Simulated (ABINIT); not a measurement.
# ZrO2 (P4_2/nmc) in ABINIT: further runs, part 2 of 2

ABINIT 10.8.3 (patched build). The steps go on from the part before.

## (4) Single point, PBE

run.abi

```
# Pseudopotentials
pp_dirpath "./"
pseudos "Zr.GGA_PBE-JTH.xml, O.GGA_PBE-JTH.xml"

# Structure
acell 3*1.0 Angstrom
rprim
     3.5961000000     0.0000000000     0.0000000000
     0.0000000000     3.5961000000     0.0000000000
     0.0000000000     0.0000000000     5.1770000000
ntypat 2
znucl 40 8
natom 6
typat 1 1 2 2 2 2
xred
     0.5000000000     0.5000000000     0.5000000000
     0.0000000000     0.0000000000     0.0000000000
     0.5000000000     0.0000000000     0.7970000000
     0.5000000000     0.0000000000     0.2970000000
     0.0000000000     0.5000000000     0.7030000000
     0.0000000000     0.5000000000     0.2030000000

# Plane-wave basis
ecut 23.0
pawecutdg 45.0

# k points
kptopt 1
ngkpt 3 3 2
nshiftk 1
shiftk 0.0 0.0 0.0

# Exchange and correlation
ixc 11

# Bands and occupations
nband 29
occopt 3
tsmear 0.00183747

# SCF cycle
nstep 100
tolvrs 1.0e-9

# Output
iomode 3
prtwf 0
prtden 0
prteig 0
prtebands 0
```

Potentials or basis: JTH PAW PBE v2.0.

The run is started by

```sh
$ abinit run.abi > log 2>&1
```

run.abo:

```text
.Version 10.8.3 of ABINIT
 Symmetries : space group P4_2/n m c (#137); Bravais tP (primitive tetrag.)
================================================================================
 Values of the parameters that define the memory need of the present run
     intxc =       0    ionmov =       0      iscf =      17    lmnmax =      18
     lnmax =       6     mgfft =      45  mpssoang =       3    mqgrid =    3001
     natom =       6  nloc_mem =       2    nspden =       1   nspinor =       1
    nsppol =       1      nsym =      16    n1xccc =       1    ntypat =       2
    occopt =       3   xclevel =       2
       mpw =        2391          nfft =       40500          nkpt =           6
 PAW method is used; the additional fine FFT grid is defined by:
   mgfftf=        60    nfftf =    121500
================================================================================
================================================================================

--------------------------------------------------------------------------------
------------- Echo of variables that govern the present computation ------------
--------------------------------------------------------------------------------
 -outvars: echo values of preprocessed input variables --------
            acell      1.8897261259E+00  1.8897261259E+00  1.8897261259E+00 Bohr
              amu      9.12240000E+01  1.59994000E+01
             ecut      2.30000000E+01 Hartree
              ixc          11
         kptrlatt        3    0    0      0    3    0      0    0    2
          kptrlen      1.95662243E+01
            natom           6
            nband          29
            ngfft          30      30      45
          ngfftdg          45      45      60
             nkpt           6
            nstep         100
             nsym          16
           ntypat           2
           occopt           3
        pawecutdg      4.50000000E+01 Hartree
         pawxcdev           0
           prtden           0
        prtebands           0
           prteig           0
            prtwf           0
            rprim      3.5961000000E+00  0.0000000000E+00  0.0000000000E+00
                       0.0000000000E+00  3.5961000000E+00  0.0000000000E+00
                       0.0000000000E+00  0.0000000000E+00  5.1770000000E+00
          spgroup         137
           tolvrs      1.00000000E-09
           tsmear      1.83747000E-03 Hartree
            typat      1  1  2  2  2  2
           useylm           1
           xangst      1.7980500000E+00  1.7980500000E+00  2.5885000000E+00
                       0.0000000000E+00  0.0000000000E+00  0.0000000000E+00
                       1.7980500000E+00  0.0000000000E+00  4.1260690000E+00
                       1.7980500000E+00  0.0000000000E+00  1.5375690000E+00
                       0.0000000000E+00  1.7980500000E+00  3.6394310000E+00
                       0.0000000000E+00  1.7980500000E+00  1.0509310000E+00
            xcart      3.3978220607E+00  3.3978220607E+00  4.8915560769E+00
                       0.0000000000E+00  0.0000000000E+00  0.0000000000E+00
                       3.3978220607E+00  0.0000000000E+00  7.7971403866E+00
                       3.3978220607E+00  0.0000000000E+00  2.9055843097E+00
                       0.0000000000E+00  3.3978220607E+00  6.8775278441E+00
                       0.0000000000E+00  3.3978220607E+00  1.9859717672E+00
             xred      5.0000000000E-01  5.0000000000E-01  5.0000000000E-01
                       0.0000000000E+00  0.0000000000E+00  0.0000000000E+00
                       5.0000000000E-01  0.0000000000E+00  7.9700000000E-01
                       5.0000000000E-01  0.0000000000E+00  2.9700000000E-01
                       0.0000000000E+00  5.0000000000E-01  7.0300000000E-01
                       0.0000000000E+00  5.0000000000E-01  2.0300000000E-01
            znucl       40.00000    8.00000

[... 161 lines left out ...]
    2     -0.00000000000000    -0.00000000000000    -0.00000000000000
    3     -0.00000000000000    -0.00000000000000     0.00105211123163
    4     -0.00000000000000    -0.00000000000000     0.00105211123163
    5     -0.00000000000000    -0.00000000000000    -0.00105211123163
    6     -0.00000000000000    -0.00000000000000    -0.00105211123163
 frms,max,avg= 4.9596999E-04 1.0521112E-03   0.000E+00  0.000E+00  0.000E+00 h/b

 cartesian forces (eV/Angstrom) at end:
    1     -0.00000000000000    -0.00000000000000    -0.00000000000000
    2     -0.00000000000000    -0.00000000000000    -0.00000000000000
    3     -0.00000000000000    -0.00000000000000     0.05410173478230
    4     -0.00000000000000    -0.00000000000000     0.05410173478230
    5     -0.00000000000000    -0.00000000000000    -0.05410173478230
    6     -0.00000000000000    -0.00000000000000    -0.05410173478230
 frms,max,avg= 2.5503802E-02 5.4101735E-02   0.000E+00  0.000E+00  0.000E+00 e/A
 length scales=  1.889726125908  1.889726125908  1.889726125908 bohr
              =  1.000000000000  1.000000000000  1.000000000000 angstroms
 Fermi (or HOMO) energy (hartree) =   0.39669   Average Vxc (hartree)=  -0.42905
 Eigenvalues (hartree) for nkpt=   6  k points:
 kpt#   1, nband= 29, wtk=  0.05556, kpt=  0.0000  0.0000  0.0000 (reduced coord)
  -1.44129   -1.43925   -0.65363   -0.63358   -0.63358   -0.62897   -0.62790   -0.62790
  -0.34440   -0.29893   -0.27386   -0.26256    0.11856    0.13069    0.13597    0.13597
   0.21204    0.21204    0.25572    0.25572    0.28259    0.29837    0.29837    0.29846
   0.44940    0.46890    0.49048    0.49583    0.54507
      occupation numbers for kpt#   1
   2.00000    2.00000    2.00000    2.00000    2.00000    2.00000    2.00000    2.00000
   2.00000    2.00000    2.00000    2.00000    2.00000    2.00000    2.00000    2.00000
   2.00000    2.00000    2.00000    2.00000    2.00000    2.00000    2.00000    2.00000
   0.00000    0.00000    0.00000    0.00000    0.00000
 prteigrs : prtvol=0 or 1, do not print more k-points.

--- !EnergyTerms
iteration_state     : {dtset: 1, }
comment             : Components of total free energy in Hartree
kinetic             :  5.50513402431569E+01
hartree             :  2.90720625279949E+01
xc                  : -2.55965254450851E+01
Ewald energy        : -1.34020015338892E+02
psp_core            :  5.26611807316922E+00
local_psp           : -1.16042341561963E+02
PAW spherical_terms :  2.62133016991652E+01
internal            : -1.60056059802454E+02
'-kT*entropy'       :  2.24887470637331E-15
total_energy        : -1.60056059802454E+02
total_energy_eV     : -4.35534726429441E+03
...

--- !EnergyTermsDC
iteration_state     : {dtset: 1, }
comment             : '"Double-counting" decomposition of free energy'
band_energy         : -1.04641730818030E+01
Ewald energy        : -1.34020015338892E+02
psp_core            :  5.26611807316922E+00
xc_dc               : -2.36529051985962E+01
PAW spherical_terms :  2.81490777762484E+00
internal            : -1.60056067768497E+02
'-kT*entropy'       :  2.24887470637331E-15
total_energy_dc     : -1.60056067768497E+02
total_energy_dc_eV  : -4.35534748106149E+03
...

--- !EnergyTermsWithPAWCore
iteration_state     : {dtset: 1, }
comment             : 'Components of total free energy, including PAW core contributions'
Total energy        : -7.49908170545043E+03
Total energy DC     : -7.49908171341647E+03
Total energy (eV)   : -2.04060408777181E+05
Total energy DC (eV): -2.04060408993949E+05
...

 Cartesian components of stress tensor (hartree/bohr^3)
  sigma(1 1)= -1.47650840E-04  sigma(3 2)=  0.00000000E+00
  sigma(2 2)= -1.47650840E-04  sigma(3 1)=  0.00000000E+00
  sigma(3 3)= -1.93490990E-04  sigma(2 1)=  0.00000000E+00

-Cartesian components of stress tensor (GPa)         [Pressure=  4.7936E+00 GPa]
- sigma(1 1)= -4.34403769E+00  sigma(3 2)=  0.00000000E+00
- sigma(2 2)= -4.34403769E+00  sigma(3 1)=  0.00000000E+00
- sigma(3 3)= -5.69270146E+00  sigma(2 1)=  0.00000000E+00

== END DATASET(S) ==============================================================
================================================================================

 -outvars: echo values of variables after computation  --------
            acell      1.8897261259E+00  1.8897261259E+00  1.8897261259E+00 Bohr
           etotal     -1.6005606777E+02
            fcart     -0.0000000000E+00 -0.0000000000E+00 -9.2891479575E-29
                      -0.0000000000E+00 -0.0000000000E+00 -1.6514040813E-28
                      -0.0000000000E+00 -0.0000000000E+00  1.0521112316E-03
                      -0.0000000000E+00 -0.0000000000E+00  1.0521112316E-03
                      -0.0000000000E+00 -0.0000000000E+00 -1.0521112316E-03
                      -0.0000000000E+00 -0.0000000000E+00 -1.0521112316E-03
            rprim      3.5961000000E+00  0.0000000000E+00  0.0000000000E+00
                       0.0000000000E+00  3.5961000000E+00  0.0000000000E+00
                       0.0000000000E+00  0.0000000000E+00  5.1770000000E+00
           strten     -1.4765083985E-04 -1.4765083985E-04 -1.9349098965E-04
                       0.0000000000E+00  0.0000000000E+00  0.0000000000E+00
           xangst      1.7980500000E+00  1.7980500000E+00  2.5885000000E+00
                       0.0000000000E+00  0.0000000000E+00  0.0000000000E+00
                       1.7980500000E+00  0.0000000000E+00  4.1260690000E+00
                       1.7980500000E+00  0.0000000000E+00  1.5375690000E+00
                       0.0000000000E+00  1.7980500000E+00  3.6394310000E+00
                       0.0000000000E+00  1.7980500000E+00  1.0509310000E+00
             xred      5.0000000000E-01  5.0000000000E-01  5.0000000000E-01
                       0.0000000000E+00  0.0000000000E+00  0.0000000000E+00
                       5.0000000000E-01  0.0000000000E+00  7.9700000000E-01
                       5.0000000000E-01  0.0000000000E+00  2.9700000000E-01
                       0.0000000000E+00  5.0000000000E-01  7.0300000000E-01
                       0.0000000000E+00  5.0000000000E-01  2.0300000000E-01
 Calculation completed.
```

Run time: 17 s. Hardware: 1 thread of Arm Neoverse V2, shared host; peak memory 0.13 GiB.

Results:

```yaml
Free_energy: -4355.3475 eV
Pressure: 4.8 GPa
Largest_force: 0.054 eV/Å
Band_gap_on_the_k_mesh: 4.01 eV, indirect (least direct gap 4.11 eV)
Valence_electrons_inside_the_program's_atomic_spheres: Zr 8.92, 8.91; O 4.62
```

Forces on the atoms (eV/Å):
```
Zr   0.000  0.000  0.000
Zr   0.000  0.000  0.000
O    0.000  0.000  0.054
O    0.000  0.000  0.054
O    0.000  0.000 -0.054
O    0.000  0.000 -0.054
```

Stress tensor (GPa, compression positive):
```
4.34 0.00 0.00
0.00 4.34 0.00
0.00 0.00 5.69
```

Levels at points of the mesh, in eV from the valence-band top:
```tsv
k point	band 21	band 22	band 23	band 24	band 25	band 26	band 27	band 28
(0.00, 0.00, 0.00)	-0.53	-0.10	-0.10	-0.10	4.01	4.54	5.13	5.27
(0.00, 0.00, 0.50)	-0.48	-0.48	-0.01	-0.01	4.58	4.58	5.16	5.16
```

Caveat: the k mesh is coarse (spacing up to 0.61 Å⁻¹), so the values aren't converged; an odd mesh through Γ misses points on the zone boundary, where band edges often lie.

## (5) The runs side by side

```tsv
level	potentials or basis	k mesh	mesh quality	gap on the mesh (eV)	pressure (GPa)	largest force (eV/Å)
LDA	JTH PAW LDA v2.0	4 × 4 × 3	coarse	3.91	-8.2	0.09
PBEsol	JTH PAW PBE v2.0	6 × 6 × 4	not flagged	3.95	-2.5	0.06
PBE	JTH PAW PBE v2.0	3 × 3 × 2	coarse	4.01	4.8	0.05
```

Alike in all rows: task single point; no spin polarisation; cell as given; cutoff (eV) 626; smearing fermi-dirac 0.05 eV.

Caveats: some runs use coarse meshes; an odd mesh through Γ misses points on the zone boundary, where band edges often lie (some runs); the PAW data sets were made with another functional, which shifts forces and pressure a little (some runs).

Absolute energies hang on the potentials; compare differences alone.
